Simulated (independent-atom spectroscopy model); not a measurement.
BaMoO₃: microprobe k-ratios

Material: BaMoO₃, density 7.04 g/cm³ (from a DFT-relaxed cell). k-ratios are calculated against notional pure-element standards by Monte Carlo with 8000 tracks; absorption is included, secondary fluorescence is not, and H to Be give no line. Absorption of lines under 1 keV comes from tables that are poor there, so their k-ratios are uncertain by tens of per cent; lines near an edge of the matrix are ill-defined too.

Beam 10 keV at normal incidence, take-off angle 52.5°.

```tsv
line	mass share (%)	k-ratio	k / mass fraction	escaping fraction	mean depth (nm)
Ba Lα	48.8	0.417	0.85	0.97	91
Mo Lα	34.1	0.315	0.92	0.89	120
O Kα	17.1	0.122	0.71	0.45	140
```

Run: 0.56 s of CPU time on 1 thread of Intel(R) Xeon(R) Processor @ 2.60GHz (shared host), peak memory 0.87 GiB. The time includes the standards where they had not yet been cached.
